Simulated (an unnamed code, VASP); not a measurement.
VN2: VASP beside the unnamed code

```
V N
1.0
    -2.16608    2.16608    2.48497
     2.16608   -2.16608    2.48497
     2.16608    2.16608   -2.48497
V N
2 4
Cartesian
  0.0000 0.0000 1.2425
  0.0000 0.0000 3.7275
  2.6572 0.4911 0.0000
  1.6750 0.4911 2.4850
  -0.4911 1.6750 2.4850
  0.4911 1.6750 0.0000
```

Alike in both runs: functional r2SCAN; k mesh 12 × 12 × 12; occupations gaussian, width 0.1 eV; no spin polarisation.

The unnamed code relaxed the structure, and its values are those at the end. VASP's run is a single point on that final structure, the one shown.

|  | VASP | unnamed code |
| --- | --- | --- |
| version | VASP 6.6.1 | unnamed code |
| potentials or method | VASP PAW PBE potentials, release 64 (V_sv, N) | scalar-relativistic, plane waves, PAW |
| plane-wave cutoff (eV) | 520 | 500 |
| valence electrons in the cell | 46 | 46 |

VASP gave:

| Quantity | Value |
| --- | --- |
| gap on the k mesh at the Fermi level (eV) | none |
| pressure (GPa) | -8.0 |
| rms of the force components (eV/Å) | 0.037 |

Problem. What did the unnamed code give for the same quantities?

Solution. gap on the k mesh at the Fermi level (eV): none; pressure (GPa): -9.4; rms of the force components (eV/Å): 0.000.

A gap of «none» marks a metal or a gap that the smearing closes.

Caveats: the PAW data sets were made with another functional, which shifts forces and pressure a little (VASP); the run has no spin polarisation.

Time and hardware:

|  | VASP | unnamed code |
| --- | --- | --- |
| wall time | not given | 116 s |
| run on | 1 core | 1 thread |
| processor | Intel Xeon 6975P-C (Granite Rapids) | Arm Neoverse V1 |
| launch command | `mpirun -np 1 vasp_std > vasp.out` | `dft run input.yaml --threads 1 --pin off --max-ram 2560MiB --backend cpu --events-out ev --progress --plain --runs-dir out` |

Each run was timed once on a shared host, so it is rough. The unnamed code's time covers its whole relaxation, of 5 steps. The unnamed code was a development build. These times show the scale of the cost.
